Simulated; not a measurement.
A run of the program:

input.yaml

```yaml
crystal:
  lattice:
    - [0.0, 3.045, 3.045]
    - [3.045, 0.0, 3.045]
    - [3.045, 3.045, 0.0]
  atoms:
    - { symbol: Ho, position: [0.0, 0.0, 0.0], spin: 4.0 }
    - { symbol: Te, position: [0.5, 0.5, 0.5] }
hamiltonian:
  xc: r2scan
  pseudopotentials: { kind: paw }
  hubbard: { sites: [{ species: Ho, l: f, u_eff: 2.0 }] }
magnetization:
  spin_polarized: true
kpoints:
  mp_grid: { grid: [8, 8, 8] }
  band_path:
    path:
      - [[0.0, 0.0, 0.0], [0.5, 0.0, 0.5], [0.5, 0.25, 0.75], [0.375, 0.375, 0.75], [0.0, 0.0, 0.0], [0.5, 0.5, 0.5], [0.625, 0.25, 0.625], [0.5, 0.25, 0.75], [0.5, 0.5, 0.5], [0.375, 0.375, 0.75]]
      - [[0.625, 0.25, 0.625], [0.5, 0.0, 0.5]]
    npoints: 14
scf:
  occupations: { method: fermi_dirac, width: 0.05 }
  n_extra_bands: 6
output:
  forces: true
  stress: true
  eigenvalues: true
  fatbands: false
```

Potentials or basis: built-in PAW.

Run with:

```sh
$ dft run input.yaml --threads 2 --pin off --max-ram 5632MiB --backend cpu --events-out ev --progress --plain --runs-dir out
```

Hardware: 2 threads of Intel(R) Xeon(R) Platinum 8259CL CPU @ 2.50GHz (Skylake/Cascade Lake), with other jobs on the host.

**Question.** Estimate the wall time of this run.

**Answer.** Run time: 5.1 min on 2 threads of Intel(R) Xeon(R) Platinum 8259CL CPU @ 2.50GHz (Skylake/Cascade Lake) (shared host), peak memory 1.2 GiB. Counts: scf iterations 44, plane waves 1459, k points 90, bands 25.
